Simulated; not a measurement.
This script for a calculation of the dielectric tensor and Born charges of AgCl, space group Pm-3m with the Python package of the program (0.2.0) holds a mistake.

Script `run_eps.py`:
```python
"""Response of AgCl to an electric field."""

import dft as az
import numpy as np

params = {
    "functional": "PBEsol",
    "cutoff": 420,
    "k_length": 16,
    "smearing": "fermi_dirac",
}

xtal = (
    az.Lattice.of((3.433973, 0.0, 0.0), (0.0, 3.433973, 0.0), (0.0, 0.0, 3.433973))
    .atom("Ag", (0.0, 0.0, 0.0))
    .atom("Cl", (0.5, 0.5, 0.5))
)

# an insulator: whole occupations
calculation = xtal.calculation()
calculation = calculation.functional(params["functional"])
calculation = calculation.basis(params["cutoff"])
calculation = calculation.kpoints(length=params["k_length"])
calculation = calculation.occupations(params["smearing"])
calculation = calculation.dielectric()
out = calculation.run(threads=1, backend="cpu")
response = out.dielectric
eps = np.asarray(response.eps_inf)

values = np.linalg.eigvalsh(eps)
print("principal values of eps_inf:", np.round(values, 3))
print("refractive indices:", np.round(np.sqrt(values), 3))
for site, z in zip(out.lattice.sites, response.zstar_e):
    print(f"{site.symbol:2s} Z* trace/3 = {np.trace(z) / 3:+.3f} e")
print(f"charge neutrality missed by {response.zstar_sum_residual_pre_e:.4f} e before the sum rule")
```

```console
$ python run_eps.py
Traceback (most recent call last):
  File "run_eps.py", line 26, in <module>
    out = calculation.run(threads=1, backend="cpu")
  ...
dft.StepError: Γ-DFPT ε∞ and Z* are undefined for a ground state with partly filled bands, as here, since free carriers in a crystal screen a static homogeneous field. In a gapped crystal the cause is smearing tails, as with the default Fermi–Dirac width of 0.1 eV at gaps under some 2 eV. If the crystal has a gap, set `scf.occupations.method: fixed`, or, in a phonon run without `phonons.dynamical_quadrupoles`, leave `phonons.dielectric` out where the run then makes a separate unit-cell calculation, which fills bands by count (see `phonons.dielectric`). To request no field response, set to `false` whichever of `phonons.dynamical_quadrupoles` and `phonons.dielectric` is `true`, or `phonons.dielectric` where neither is, or remove the `dielectric:` section
The last result that the run could keep is in <dir> where next_state_free_energy_ev on a file's second line is a number, the run has left its state, where lower_state_in_no_save there is true it has gone on to a lower one that no save has, where lower_state_not_kept there is true it has shown a lower one that it does not keep, where withdrawn there is true it has taken that telling back, where relaxation_convergence_pending there is true the relaxation had not been seen to end on it, where checkpoint_pending there is true a resume need not go on from it, and where ended_on there is non_converged, with further_exchange_loops ahead (goes_on_to, as later_telling there has it, where it stands), the run gives no result, that one neither; one whose goes_on_to is unconverged_end is of a structure not shown to be relaxed.
```
(Library frames cut from the traceback.)

Find the fault and give the corrected script.

The fault: smearing under a field. The correction:

`run_eps.py`:
```python
"""Response of AgCl to an electric field."""

import dft as az
import numpy as np

params = {
    "functional": "PBEsol",
    "cutoff": 420,
    "k_length": 16,
    "smearing": "fixed",
}

xtal = (
    az.Lattice.of((3.433973, 0.0, 0.0), (0.0, 3.433973, 0.0), (0.0, 0.0, 3.433973))
    .atom("Ag", (0.0, 0.0, 0.0))
    .atom("Cl", (0.5, 0.5, 0.5))
)

# an insulator: whole occupations
calculation = xtal.calculation()
calculation = calculation.functional(params["functional"])
calculation = calculation.basis(params["cutoff"])
calculation = calculation.kpoints(length=params["k_length"])
calculation = calculation.occupations(params["smearing"])
calculation = calculation.dielectric()
out = calculation.run(threads=1, backend="cpu")
response = out.dielectric
eps = np.asarray(response.eps_inf)

values = np.linalg.eigvalsh(eps)
print("principal values of eps_inf:", np.round(values, 3))
print("refractive indices:", np.round(np.sqrt(values), 3))
for site, z in zip(out.lattice.sites, response.zstar_e):
    print(f"{site.symbol:2s} Z* trace/3 = {np.trace(z) / 3:+.3f} e")
print(f"charge neutrality missed by {response.zstar_sum_residual_pre_e:.4f} e before the sum rule")
```

The mended script runs so:

`python run_eps.py` gives:
```text
principal values of eps_inf: [6.081 6.081 6.081]
refractive indices: [2.466 2.466 2.466]
Ag Z* trace/3 = +1.590 e
Cl Z* trace/3 = -1.590 e
charge neutrality missed by 0.0003 e before the sum rule
```

Reading the output:
- With fixed filling the reported Fermi level is the top filled level among the k-points of the SCF.
- Pressure is positive in compression.
- This cell is a computed structure, which may not be the phase found in nature.
- This is the electronic (clamped-ion) response; a semilocal gap that is too small tends to raise it. The typed mesh is that of the SCF; the response is solved on denser meshes that the run picks.
- Timing: 14 s on 1 thread of AMD EPYC 7R13 Processor (Zen 3) (shared host), peak memory 0.51 GiB.

(Lines on the test bed's own set-up are left out of the output.)
